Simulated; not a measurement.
**TiRh: properties at the relaxed cell**

The task here is to estimate one member of a computed series from the others.

Computed with an electronic-structure code (DFT PBEsol, scalar-relativistic, plane waves, PAW, unless a step's input says otherwise).

## The system as given

The structure is tetragonal, space group P4/mmm (No. 123). Conventional cell: a = 2.926 Å, b = 2.926 Å, c = 3.370 Å, α = 90.00°, β = 90.00°, γ = 90.00°. Around Ti (site symmetry 4/mmm) lie 8 Rh at 2.67 Å and 4 Ti at 2.93 Å. Rh (site symmetry 4/mmm) is surrounded by 8 Ti at 2.67 Å and 4 Rh at 2.93 Å.

As a file:

```xyz
2
Lattice="2.9264 0.0000 0.0000 0.0000 2.9264 0.0000 0.0000 0.0000 3.3702" Properties=species:S:1:pos:R:3 pbc="T T T"
Ti    1.4632    1.4632    1.6851
Rh    0.0000    0.0000    0.0000
```

This cell was relaxed beforehand with the same method: volume 14.43 Å³/atom, gap on the mesh none (metal).

The first run:

Contents of input.yaml:

```yaml
crystal:
  lattice:
    - [2.9263504197, 0.0, 0.0]
    - [0.0, 2.9263504197, 0.0]
    - [0.0, 0.0, 3.370211243]
  atoms:
    - { symbol: Ti, position: [0.5, 0.5, 0.5] }
    - { symbol: Rh, position: [0.0, 0.0, 0.0] }
basis:
  ecutwfc: 420
kpoints:
  mp_grid: { grid: [14, 14, 12] }
  band_path:
    path:
      - [[0.0, 0.0, 0.0], [0.0, 0.5, 0.0], [0.5, 0.5, 0.0], [0.0, 0.0, 0.0], [0.0, 0.0, 0.5], [0.0, 0.5, 0.5], [0.5, 0.5, 0.5], [0.0, 0.0, 0.5]]
      - [[0.0, 0.5, 0.0], [0.0, 0.5, 0.5]]
      - [[0.5, 0.5, 0.0], [0.5, 0.5, 0.5]]
    npoints: 14
hamiltonian:
  xc: pbesol
scf:
  occupations: { method: gaussian, width: 0.1 }
  n_extra_bands: 6
output:
  forces: true
  stress: true
  eigenvalues: true
  populations: true
  dos: { projected: true, de: 0.02, nscf_kmesh: { grid: [21, 21, 18] } }
  bader: true
  write_density: true
  write_potential: true
  elf: true
  volumetric_format: npy
```

Launch:

```console
> dft run input.yaml --threads 1 --pin off --max-ram 2560MiB --backend cpu --events-out ev --progress --plain --runs-dir out
```

Among the steps run: Bands, states and charges; Back to the database's cell; Volume × 0.97; Volume × 1.03; Point at V/V0 = 0.94; Point at V/V0 = 1.06; The cell scaled to 0.91 of its volume; Volume × 1.10; The cell scaled to 0.88 of its volume.

One table of the session follows, with a row left open; its other results are not shown here.

It belongs to the step «Equation of state». 

```
volume (Å³/atom)  energy above the lowest point (meV/atom)  pressure (GPa)
          12.699                                     170.4           35.42
          13.132                                         ?               ?
          13.565                                      37.7           14.87
          13.998                                       8.8            6.84
          14.430                                       0.0            0.01
          14.863                                       8.2           -5.80
          15.296                                      30.8          -10.73
          15.873                                      79.8          -16.16
```

Q: Estimate the row for volume (Å³/atom) = 13.132 from the others.

Worked estimate for «energy above the lowest point (meV/atom)». A straight line through the neighbours (12.699, 170.4) and (13.565, 37.7) gives 170.4 + (37.7 − 170.4) × (13.132 − 12.699) / (13.565 − 12.699) = 104.1; a parabola fitted to 3 rows on both sides gives 91.6.

As computed: energy above the lowest point (meV/atom): 90.2; pressure (GPa): 24.31. In «energy above the lowest point (meV/atom)» the line misses by +13.9 and the parabola by +1.4.

Wall-clock times with 2 atoms in the input, where recorded: PBEsol fixed-volume relaxation (7 runs), 14 to 24 s each; PBEsol single point (2 runs), 7.6 to 28 s each; PBEsol cell relaxation, 34 s. They ran on one thread of Arm Neoverse V2. The times give a sense of scale, and aren't a controlled comparison. The hosts were shared, and the program was a development build.
